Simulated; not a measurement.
## Two inputs for LiHfPCO₇

Cell: a computed structure from the Materials Project (it need not be an observed phase).

Space group P2_1 (No. 4); a = 5.5488, b = 6.5991, c = 8.8435 Å, β = 92.94°.

```
site  Wyckoff  site symmetry       x       y       z
  Li       2a              1  0.2529  0.4526  0.8365
  Hf       2a              1  0.7969  0.2475  0.6616
   P       2a              1  0.7253  0.7513  0.5582
   C       2a              1  0.7321  0.2623  0.9475
  O9       2a              1  0.3039  0.7214  0.9194
 O10       2a              1  0.9489  0.2693  0.8875
 O11       2a              1  0.5559  0.2911  0.8393
 O12       2a              1  0.7881  0.9380  0.6570
 O13       2a              1  0.8093  0.5597  0.6439
 O14       2a              1  0.1440  0.2661  0.5932
 O15       2a              1  0.4513  0.7428  0.5172
```

One atom of each set is listed.

Reference run. The numbers come from a DFT calculation (PBE, plane waves and PAW, scalar-relativistic, 420 eV cutoff, Γ-centred 4×4×3 k-points, Fermi–Dirac smearing 0.02 eV).

Task: The input is changed as follows: `kpoints.mp_grid.grid`: [4, 4, 3] → [2, 2, 2]; `basis.xc_grid`: not typed → 4; `kpoints.mp_grid.shift`: not typed → [0.5, 0.5, 0.5]. What happens to V_zz (10²¹ V/m²) and η?

Result: 

| site | V_zz reference | η reference | V_zz changed | η changed |
| --- | --- | --- | --- | --- |
| Li | 0.22 | 0.75 | 0.22 | 0.76 |
| Hf | 14.51 | 0.65 | 14.37 | 0.63 |
| P | -1.19 | 0.99 | 1.17 | 0.93 |
| C | 2.31 | 0.68 | 2.31 | 0.68 |
| O9 | -13.31 | 0.50 | -13.30 | 0.50 |
| O10 | 11.75 | 0.57 | 11.75 | 0.57 |
| O11 | 11.59 | 0.50 | 11.59 | 0.49 |
| O12 | 9.43 | 0.10 | 9.48 | 0.09 |
| O13 | 9.61 | 0.10 | 9.65 | 0.10 |
| O14 | 9.68 | 0.27 | 9.68 | 0.27 |
| O15 | 9.28 | 0.25 | 9.28 | 0.25 |

The largest change of V_zz along a kept axis is on Hf, from 14.51 to 14.37. In per cent, |V_zz| changes by -1 on Hf, 0 on C, 0 on O (all sites that start above 0.5, bar those whose gradient vanishes or changes sign or whose main axis turns by over 40°). On P the largest principal value lies along another axis in the second run, so the two V_zz can't be compared directly. SCF iterations: 8 and 9. In the changed run the k-mesh is coarser than the standard one, yet the gradients stay close to the reference.

On the reference run: Without spin–orbit coupling the gradients at and beside Hf can be off by some per cent, at some sites by more. With these PAW files V_zz is typically within 2 to 3 % of all-electron values, but misses above 10 % occur on Li.

Cost: of two timed runs behind this (inputs of 22 atoms), the shorter needed 20 s of wall time and the longer 98 s, on one thread of Intel Xeon Platinum 8488C (Sapphire Rapids). Launch command: `dft run input.yaml --threads 1 --pin off --max-ram 2560MiB --backend cpu --events-out ev --progress --plain --runs-dir out`. The hosts were shared, so the times are rough. The program was a development build.
